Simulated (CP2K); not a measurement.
# GaSb under changes of volume

One of the cells (28.625 Å³/atom); the others are scaled copies at fixed shape and fractional positions:

```xyz
2
Lattice="4.3261 0.0000 0.0000 2.1630 3.7465 0.0000 2.1630 1.2488 3.5322" Properties=species:S:1:pos:R:3 pbc="T T T"
Sb    6.4891    3.7465    2.6492
Ga    0.0000    0.0000    0.0000
```

| Quantity | Value |
| --- | --- |
| Program | CP2K 2026.2 |
| Functional | PBE |
| Potentials or basis | POTENTIAL_UZH Sb GTH-PBE-q5, Ga GTH-PBE-q13; TZVP-MOLOPT-PBE-GTH basis |
| Density cutoff | 6123 eV |
| k mesh | 8 × 8 × 8 |
| Occupations | fermi-dirac, width 0.05 eV |
| Spin | no spin polarisation |

```csv
volume (Å³/atom),energy over the lowest point (meV/atom),pressure (GPa),gap on the mesh (eV)
26.907,67.24,7.0,0.55
27.480,45.00,5.5,0.39
28.052,?,?,?
28.625,15.34,2.9,0.08
29.197,6.74,1.9,none
29.770,1.73,0.9,none
30.342,0.00,0.1,none
```

What does the run at 28.052 Å³/atom give?

Energy over the lowest point 27.90 meV/atom; pressure 4.1 GPa; gap on the mesh 0.23 eV.

Worked out: A Birch-Murnaghan fit of order 3 (a polynomial in V^(-2/3)) to the other rows has its minimum at 30.40 Å³/atom, just outside them, with B0 = V·E''(V) = 42 GPa and B' = 5.0. It gives 27.92 meV/atom at 28.052 Å³/atom, against the run's 27.90, and -dE/dV = 4.1 GPa, against 4.1.

Energies are extrapolated to zero smearing.

Caveats: the basis of atomic orbitals isn't converged, which shifts pressures, moduli and gaps; spin-orbit coupling is left out, which moves the levels of the heavy elements (some runs); the run breaks the cell's symmetry a little (some runs).

A mesh can miss the band edges.

A gap of «none» marks a metal or a gap under the smearing width.

Run times: 7 timed runs behind this (PBE single point; inputs of 2 atoms) needed 31 to 42 s of wall time each (median 35 s), on one thread of Arm Neoverse V1. Launch command: `OMP_NUM_THREADS=1 cp2k.psmp -i gasb_eos.inp -o gasb_eos.out`. The hosts were shared, so the times are rough.
